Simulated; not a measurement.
Debugging a relaxation of cell and ions of NbRu, space group Pm-3m (the Python package of the program (0.2.0)).

`run_vcrelax.py`:
```python
'''Variable-cell relaxation of NbRu.'''

import dft as az
from ase import Atoms
from ase.data import atomic_numbers
from ase.io import write
import numpy as np
from pymatgen.core import Lattice, Structure
from pymatgen.io.ase import AseAtomsAdaptor
import spglib

def edges_and_angles(cell):
    cell = np.asarray(cell)
    a, b, c = np.linalg.norm(cell, axis=1)
    cosines = cell[1] @ cell[2] / (b * c), cell[0] @ cell[2] / (a * c), cell[0] @ cell[1] / (a * b)
    return (a, b, c, *np.degrees(np.arccos(cosines)))


def main() -> None:
    pmg_structure = Structure(
        Lattice([(3.184, 0.0, 0.0), (0.0, 3.184, 0.0), (0.0, 0.0, 3.184)]),
        ['Nb', 'Ru'],
        [
            (0.0, 0.0, 0.0),
            (0.5, 0.5, 0.5),
        ],
    )
    cell = az.Crystal.from_ase(AseAtomsAdaptor.get_atoms(pmg_structure))

    # part of the cell is held
    model = (
        cell.calculation()
        .occupations(az.OccupationsMethod.FERMI_DIRAC, width=0.05)
        .kpoints(7, 7, 7)
        .functional('r2scan')
        .basis(500)
        .relax(max_steps=30, fix_cell=['c', 'angles'], stress_tolerance=0.05)
    )
    steps = []


    def follow(event):
        if event['event'] != 'relax_step':
            return
        row = event['data']
        steps.append(row)
        print(f'step {row["step"]:3d}  E = {row["lagrangian_ev"]:.5f} eV  largest force component = {row["allowed_force_max_ev_ang"]:.4f} eV/A  P = {row["pressure_gpa"]:.3f} GPa')


    res = model.session().plan(threads=1).execute(on_event=follow)
    r = res.report

    first, last = steps[0], steps[-1]
    symbols = [site.symbol for site in res.lattice.sites]
    print(f'energy gained {first["lagrangian_ev"] - last["lagrangian_ev"]:.4f} eV in {len(steps) - 1} steps')
    for label, vectors in (('before', first['cell_ang']), ('after', res.lattice.cell_ang)):
        print(label, 'a b c (A) {:.4f} {:.4f} {:.4f}  angles {:.2f} {:.2f} {:.2f}'.format(*edges_and_angles(vectors)), f' V = {abs(np.linalg.det(vectors)):.3f} A^3')
    print('final stress xx yy zz (GPa, compression positive):', np.round(np.diag(r['stress_gpa']), 3) + 0.0)

    relaxed = Atoms(symbols, positions=[site.position_ang for site in res.lattice.sites], cell=res.lattice.cell_ang, pbc=True)
    write('relaxed.cif', relaxed, format='cif')

    change = np.array(last['positions_ang']) @ np.linalg.inv(last['cell_ang']) - np.array(first['positions_ang']) @ np.linalg.inv(first['cell_ang'])
    moved = np.linalg.norm(change @ np.array(last['cell_ang']), axis=1)
    print('displacement within the cell, strain taken out (A):', ' '.join(f'{s}:{d:.3f}' for s, d in zip(symbols, moved)))

    print('atom   start x y z (A)              end x y z (A)')
    for symbol, a, b in zip(symbols, first['positions_ang'], last['positions_ang']):
        print(f'{symbol:3s}', ' '.join(f'{v:8.4f}' for v in a), '  ', ' '.join(f'{v:8.4f}' for v in b))

    fractions = [site.position_frac for site in res.lattice.sites]
    numbers = [atomic_numbers[s] for s in symbols]
    for tolerance in (1e-3, 1e-2, 1e-1):
        print(f'space group at {tolerance} A:', spglib.get_spacegroup((res.lattice.cell_ang, fractions, numbers), symprec=tolerance))

    energy = r['free_energy_ev']
    print('NbRu: {:.6f} eV = {:.6f} Ry = {:.6f} Ha'.format(energy, energy / 13.605693, energy / 27.211386))
    print('Fermi level {:.4f} eV, {} k-points, {} symmetry operations'.format(r.fermi_energy_ev, r['n_kpoints'], r['n_symmetry_ops']))


if __name__ == '__main__':
    main()
```

```console
$ python run_vcrelax.py
DeckWarning: crystal.symmetry: narrowed to the stabiliser of the fixed cell quantities (relax.cell.fix) — unitary ops 48 → 16. The narrowing is safe, since a smaller group never makes results wrong: the run goes on under it, on as many k-points as the starting group would need, or more. Excluded: 32 operations that would move a fixed cell quantity at a test strain (relax.cell.fix fixes c, alpha, beta, gamma). The cell can leave their symmetry as it relaxes.
step   1  E = -10454.77388 eV  largest force component = 0.0000 eV/A  P = -5.939 GPa
step   2  E = -10454.74169 eV  largest force component = 0.0000 eV/A  P = 12.402 GPa
step   3  E = -10454.78931 eV  largest force component = 0.0000 eV/A  P = -0.332 GPa
step   4  E = -10454.78937 eV  largest force component = 0.0000 eV/A  P = -0.028 GPa
step   5  E = -10454.78885 eV  largest force component = 0.0000 eV/A  P = -0.039 GPa
energy gained 0.0150 eV in 4 steps
before a b c (A) 3.1840 3.1840 3.1840  angles 90.00 90.00 90.00  V = 32.279 A^3
after a b c (A) 3.1446 3.1446 3.1840  angles 90.00 90.00 90.00  V = 31.485 A^3
final stress xx yy zz (GPa, compression positive): [-0.005 -0.005 -0.108]
displacement within the cell, strain taken out (A): Nb:0.000 Ru:0.000
atom   start x y z (A)              end x y z (A)
Nb    0.0000   0.0000   0.0000      0.0000  -0.0000   0.0000
Ru    1.5920   1.5920   1.5920      1.5723   1.5723   1.5920
space group at 0.001 A: P4/mmm (123)
space group at 0.01 A: P4/mmm (123)
space group at 0.1 A: Pm-3m (221)
NbRu: -10454.788848 eV = -768.412814 Ry = -384.206407 Ha
Traceback (most recent call last):
  File "run_vcrelax.py", line 82, in <module>
    main()
    ~~~~^^
  File "run_vcrelax.py", line 78, in main
    print('Fermi level {:.4f} eV, {} k-points, {} symmetry operations'.format(r.fermi_energy_ev, r['n_kpoints'], r['n_symmetry_ops']))
                                                                              ^^^^^^^^^^^^^^^^^
AttributeError: 'dict' object has no attribute 'fermi_energy_ev'
```
(Warnings from the package without file and line.)

Find the fault and give the corrected script.

The fault: the report is a dict and is read by key. The change:

```diff
--- before
+++ after
@@ -77,3 +77,3 @@
     print('NbRu: {:.6f} eV = {:.6f} Ry = {:.6f} Ha'.format(energy, energy / 13.605693, energy / 27.211386))
-    print('Fermi level {:.4f} eV, {} k-points, {} symmetry operations'.format(r.fermi_energy_ev, r['n_kpoints'], r['n_symmetry_ops']))
+    print('Fermi level {:.4f} eV, {} k-points, {} symmetry operations'.format(r['fermi_energy_ev'], r['n_kpoints'], r['n_symmetry_ops']))
```

The mended script runs so:

Output of `python run_vcrelax.py`:
```text
DeckWarning: crystal.symmetry: narrowed to the stabiliser of the fixed cell quantities (relax.cell.fix) — unitary ops 48 → 16. The narrowing is safe, since a smaller group never makes results wrong: the run goes on under it, on as many k-points as the starting group would need, or more. Excluded: 32 operations that would move a fixed cell quantity at a test strain (relax.cell.fix fixes c, alpha, beta, gamma). The cell can leave their symmetry as it relaxes.
step   1  E = -10454.77388 eV  largest force component = 0.0000 eV/A  P = -5.939 GPa
step   2  E = -10454.74169 eV  largest force component = 0.0000 eV/A  P = 12.402 GPa
step   3  E = -10454.78931 eV  largest force component = 0.0000 eV/A  P = -0.332 GPa
step   4  E = -10454.78937 eV  largest force component = 0.0000 eV/A  P = -0.028 GPa
step   5  E = -10454.78885 eV  largest force component = 0.0000 eV/A  P = -0.039 GPa
energy gained 0.0150 eV in 4 steps
before a b c (A) 3.1840 3.1840 3.1840  angles 90.00 90.00 90.00  V = 32.279 A^3
after a b c (A) 3.1446 3.1446 3.1840  angles 90.00 90.00 90.00  V = 31.485 A^3
final stress xx yy zz (GPa, compression positive): [-0.005 -0.005 -0.108]
displacement within the cell, strain taken out (A): Nb:0.000 Ru:0.000
atom   start x y z (A)              end x y z (A)
Nb    0.0000   0.0000   0.0000      0.0000  -0.0000   0.0000
Ru    1.5920   1.5920   1.5920      1.5723   1.5723   1.5920
space group at 0.001 A: P4/mmm (123)
space group at 0.01 A: P4/mmm (123)
space group at 0.1 A: Pm-3m (221)
NbRu: -10454.788848 eV = -768.412814 Ry = -384.206407 Ha
Fermi level 21.1336 eV, 40 k-points, 16 symmetry operations
```
(Warnings from the package without file and line.)

It writes `relaxed.cif`:
```cif
data_image0
_chemical_formula_structural       NbRu
_chemical_formula_sum              "Nb1 Ru1"
_cell_length_a       3.14461509961449
_cell_length_b       3.14461509961449
_cell_length_c       3.184
_cell_angle_alpha    90.0
_cell_angle_beta     90.0
_cell_angle_gamma    90.0

_space_group_name_H-M_alt    "P 1"
_space_group_IT_number       1

loop_
  _space_group_symop_operation_xyz
  'x, y, z'

loop_
  _atom_site_type_symbol
  _atom_site_label
  _atom_site_symmetry_multiplicity
  _atom_site_fract_x
  _atom_site_fract_y
  _atom_site_fract_z
  _atom_site_occupancy
  Nb  Nb1       1.0  7.736243582980426e-48  1.6441215043458669e-161  0.0  1.0000
  Ru  Ru1       1.0  0.5  0.5  0.5  1.0000
```

Total energies depend on the potentials; only differences at equal settings carry meaning. A total without «per atom» is that of the cell as typed. No spin polarisation was allowed. Forces vanish by symmetry, so the ions can't move, and the end may be a saddle. Part of the cell is held or a pressure is applied, so the end point needn't be the zero-pressure lattice. The mesh is modest for a metal, so energies can be off by several to tens of meV an atom and pressures by half a GPa or more; differences at equal mesh fare better. The zero of the levels is a convention of the potentials, so an absolute Fermi energy is no work function. Energies along a relaxation are free energies. Rows at an unchanged volume are solved on a plane-wave basis chosen afresh for that cell, so the energy jumps there and such rows are no steps of the walk. This is a high-temperature or high-pressure form, not the ambient phase. The cell relaxed to the group P4/mmm; tensors and edges are in the axes of the typed cell. The structure is a deposited one; some such entries were measured under pressure or heat, so a shift against it needn't be the functional's error alone. Finished in 20 s on 1 thread of Arm Neoverse V1, with other jobs on the host, peak memory 0.51 GiB.
